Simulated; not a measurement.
The system is BaO2.

```
CELL_PARAMETERS angstrom
-1.90080 1.90080 3.38930
1.90080 -1.90080 3.38930
1.90080 1.90080 -3.38930
ATOMIC_POSITIONS crystal
Ba 0.00000 0.00000 0.00000
O 0.60930 0.60930 0.00000
O 0.39070 0.39070 0.00000
```

| Item | Value |
| --- | --- |
| Program | unnamed code |
| Task | relaxation of cell and atoms |
| Functional | RPBE |
| Potentials or basis | built-in PAW |
| Cutoff | 420 eV (not typed: the program's choice for these potentials) |
| k mesh | 10 × 10 × 10 |
| Occupations | fermi-dirac, width 0.05 eV |
| Spin | no spin polarisation |

At the start: volume 16.33 Å³/atom.

Question: Where does the relaxation end?

Answer: It ends after 9 steps and the volume is 17.86 Å³/atom (+9.4 %); space group I4/mmm (No. 139, to 0.05 Å).

Step by step:
```tsv
step	energy change (eV)	largest force (eV/Å)	volume (Å³)
1	0.0000	0.2458	48.98
2	0.0004	0.5033	56.41
3	-0.0617	0.2487	53.20
4	-0.0658	0.1014	53.21
5	-0.0669	0.0017	53.15
6	-0.0824	0.0121	53.15
7	-0.0820	0.0164	53.52
8	-0.0819	0.0079	53.59
9	-0.0831	0.0077	53.59
```

Final structure:
```
CELL_PARAMETERS angstrom
-1.93836 1.93836 3.56561
1.93836 -1.93836 3.56561
1.93836 1.93836 -3.56561
ATOMIC_POSITIONS crystal
Ba 0.00000 0.00000 0.00000
O 0.60573 0.60573 0.00000
O 0.39427 0.39427 0.00000
```

Caveat: the plane-wave basis is chosen anew once the cell has moved, so the energies of steps on either side of that aren't comparable; the pressure holds a Pulay correction of +0.4 GPa for the finite cutoff; the PAW data sets come from PBE, with cores solved anew for the run's functional, which leaves a small shift of forces and pressure.

Time and hardware: a run of the RPBE cell relaxation behind this (3 atoms in its input) took 34 s of wall time on one thread of Intel Xeon at 2.3 GHz, with a peak memory of 0.43 GiB. Command: `dft run input.yaml --threads 1 --pin off --max-ram 3584MiB --backend cpu --events-out ev --progress --plain --runs-dir out`. The host was shared, so the time is rough. The program was a development build.
